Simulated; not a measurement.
The system is MoPt.

```
Pt Mo
1.0
     4.47661    0.00000    0.00000
     0.00000    2.73373    0.00000
     0.00000    0.00000    4.95840
Pt Mo
2 2
Direct
  0.75000 0.50000 0.33727
  0.25000 0.50000 0.66273
  0.75000 0.00000 0.83825
  0.25000 0.00000 0.16175
```

The cell comes from a database or a generator and needn't be the stable form of this composition.

Program: an electronic-structure code. Alike in all runs: potentials or basis all-electron LAPW, scalar-relativistic; no spin polarisation; cell as given; k mesh 6 × 10 × 6; smearing fermi-dirac 0.05 eV.

**Question.** Order these runs on this cell by their pressure, lowest first.
A. level LDA; cutoff (eV) 259; basis error allowed 0.002 eV/atom
B. level PBEsol; cutoff (eV) 279; basis error allowed 0.001 eV/atom
C. level r2SCAN; cutoff (eV) 259; basis error allowed 0.002 eV/atom

**Answer.** A (-10.7 GPa), B (-5.7 GPa), C (-0.8 GPa).

Not every run made on this cell is shown here.

Time and hardware: 3 timed runs behind this (inputs of 4 atoms) took 1.8 to 2 min of wall time each, on 2 threads of Arm Neoverse V1 or Arm Neoverse V2. The hosts were shared with other jobs. The program was a development build.
